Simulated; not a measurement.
Rough cost of magnetic runs on Gd (P63/mmc), 2 threads of Arm Neoverse V2, on a shared host.

```
CELL_PARAMETERS angstrom
3.63600 0.00000 0.00000
0.00000 6.29774 0.00000
1.81800 3.14887 5.78260
ATOMIC_POSITIONS crystal
Gd 0.87500 0.20833 0.25000
Gd 0.37500 0.70833 0.25000
Gd 0.12500 0.79167 0.75000
Gd 0.62500 0.29167 0.75000
```

```csv
run,"functional, mesh",k points solved,bands,iterations,wall time (s),peak memory (GiB)
PAW: no spin polarisation,"r²SCAN, 8×8×8",150,59,33,410,1.3
PAW: start Gd1↑ Gd2↓ Gd3↑ Gd4↓,"r²SCAN, 8×8×8",150,60,23,400,2.2
LAPW: start Gd1↑ Gd2↓ Gd3↑ Gd4↓,"r²SCAN, 8×8×8",150,84,26,300,2.8
LAPW: start Gd1↑ Gd2↑ Gd3↓ Gd4↓,"r²SCAN, 8×8×8",95,84,19,520,2.1
LAPW: parallel moments,"r²SCAN, 8×8×8",95,84,18,240,2.1
PAW: parallel moments,"r²SCAN, 8×8×8",95,60,18,220,1.6
PAW: start Gd1↑ Gd2↑ Gd3↑ Gd4↓,"r²SCAN, 8×8×8",95,60,27,490,1.7
PAW: start Gd1↑ Gd2↑ Gd3↓ Gd4↓,"r²SCAN, 8×8×8",95,60,19,360,1.7
```

Runs with the default search for lower states can spend part of their time in further cycles.

The PAW files were made with PBE; the program remakes their cores once for the run's functional and then keeps them frozen. The program warned that a lower magnetic state may exist. Without U a semilocal functional puts the f levels too near the Fermi level, which can change moments and the order of magnetic states; site and cell moments are spin moments. Spin–orbit coupling is left out although heavy atoms are present. In at least one run the program's final test of stability wasn't made or came to no verdict. With open f shells a run can end in a state that isn't the lowest. The state reached may lie above the lowest one, so it isn't offered as the ground state.
